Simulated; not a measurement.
The system is CsI.

```
CELL_PARAMETERS angstrom
4.56670 0.00000 0.00000
0.00000 4.56670 0.00000
0.00000 0.00000 4.56670
ATOMIC_POSITIONS crystal
Cs 0.00000 0.00000 0.00000
I 0.50000 0.50000 0.50000
```

Base run:

| Quantity | Value |
| --- | --- |
| Program | unnamed code |
| Functional | BPBE |
| Potentials or basis | built-in PAW |
| Cutoff | 420 eV (not typed: the program's choice for these potentials) |
| k mesh | 6 × 6 × 6 |
| Occupations | fermi-dirac, width 0.05 eV |
| Spin | no spin polarisation |

Its results: band gap on the k mesh 3.97 eV, indirect (least direct gap 4.05 eV).

Problem. After a change of settings the same cell gave: band gap on the k mesh 4.62 eV, indirect (least direct gap 4.70 eV). Which change was it?
A. functional from BPBE to LDA; spin from no spin polarisation to spin-orbit coupling, no magnetisation; potential files from those of the base run to others of the same set
B. functional from BPBE to r2SCAN; cutoff from 420 eV (not typed: the program's choice for these potentials) to 500 eV (not typed: the program's choice for these potentials); occupations from fermi-dirac, width 0.05 eV to fixed
C. functional from BPBE to PBE; potentials or basis from built-in PAW to PseudoDojo stringent (PBE files); cutoff from 420 eV (not typed: the program's choice for these potentials) to 1530 eV; valence electrons from 26 to 34
D. functional from BPBE to PBE; potentials or basis from built-in PAW to built-in PAW earlier set; cutoff from 420 eV (not typed: the program's choice for these potentials) to 650 eV

Solution. B.

Caveats: spin-orbit coupling is left out, which moves the levels of the heavy elements.

Cost: 7 timed runs behind this (inputs of 2 atoms) took 1.1 to 45 s of wall time each (median 6 s), on 2 threads of Arm Neoverse V2. Of these: PBE single point, 1.1 s; BPBE band structure, 3.5 s; PBE band structure (2 runs), 6 to 19 s each; LDA band structure with spin-orbit coupling, 29 s. The times give a sense of scale, and aren't a controlled comparison. The hosts were shared, and the program was a development build.
